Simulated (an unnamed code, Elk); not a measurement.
Deforming RbCl

```
Rb Cl
1.0
     0.00000    3.27400    3.27400
     3.27400    0.00000    3.27400
     3.27400    3.27400    0.00000
Rb Cl
1 1
Direct
  0.00000 0.00000 0.00000
  0.50000 0.50000 0.50000
```

Atoms are numbered in the order listed.

The cell is COD entry 8103714, as deposited and not checked against the literature; nothing was relaxed. It differs from other determinations.

All numbers below come from DFT, PBE, all-electron APW+lo, Dirac cores, scalar-relativistic bands in Elk 11.2.3 with local patches.

The runs use a Γ-centred 6×6×6 k mesh, Fermi–Dirac smearing of 0.0272 eV, R·Kmax = 8 on the mean sphere radius, lmax = 10, no spin polarisation; local orbitals for empty d or f shells were added to the species files; the unnamed code's LAPW agrees with Elk's plain run of this crystal within 0.15 eV in the gap (where the two part, Elk's levels and gaps are left out).

Semilocal functionals give too small gaps.

x, y and z are the Cartesian axes of the cell as listed; fractional coordinates follow a strain, and an engineering shear is twice the off-diagonal strain component.

Vzz stands for the principal value of largest size of the field-gradient tensor, whatever its axis.

No spin–orbit coupling: at heavy atoms the gradients can be off by tens of per cent for that reason.

With this change (x and y strained by +2 %, z held), what becomes of the field gradients and gap?

Vzz in 10²¹ V/m²: Rb1 0 → -0.77 (η = 0.00), Cl2 0 → -0.23 (η = 0.00); gap on the k mesh 5.07 → 4.93 eV.

Wall-clock times with 2 atoms in the input: unnamed code, 13 s. They ran on one thread of various Arm Neoverse and Intel Xeon processors. The times give a sense of scale. The hosts were shared, and the unnamed code was a development build.
